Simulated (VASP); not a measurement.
The system is YZn.

```
Y Zn
1.0
     3.56000    0.00000    0.00000
     0.00000    3.56000    0.00000
     0.00000    0.00000    3.56000
Y Zn
1 1
Direct
  0.00000 0.00000 0.00000
  0.50000 0.50000 0.50000
```

| Property | Result |
| --- | --- |
| Program | VASP 6.6.1 |
| Task | single point |
| Functional | PBE |
| Potentials or basis | VASP PAW PBE potentials, release 64 (Y_sv, Zn) |
| Cutoff | 520 eV |
| k mesh | 8 × 8 × 8 |
| Occupations | fermi-dirac, width 0.05 eV |
| Spin | no spin polarisation |

On this cell: pressure 1.0 GPa; largest force zero by symmetry; band gap on the k mesh none (metal or under the smearing width).

The same run follows on a disturbed copy (atoms moved at random, drawn with an rms of 0.05 Å):

```
CELL_PARAMETERS angstrom
3.56000 0.00000 0.00000
0.00000 3.56000 0.00000
0.00000 0.00000 3.56000
ATOMIC_POSITIONS crystal
Y 0.00131 0.99038 0.99347
Zn 0.48564 0.49526 0.49622
```

Question: What does the disturbed cell give?

Answer: The energy (extrapolated to zero smearing) moves by +2.5 meV/atom; pressure 1.1 GPa; largest force 0.169 eV/Å; band gap on the k mesh none (metal or under the smearing width).

Forces on the atoms (eV/Å):
```
Y   -0.159  0.050  0.028
Zn   0.159 -0.050 -0.028
```

Run times: of two timed runs behind this (PBE single point; inputs of 2 atoms), the shorter needed 27 s of wall time and the longer 2.7 min, on one MPI rank of Intel Xeon Platinum 8488C (Sapphire Rapids). Launch command: `mpirun -np 1 vasp_std > vasp.out`. The hosts were shared with other jobs, which can slow a run.
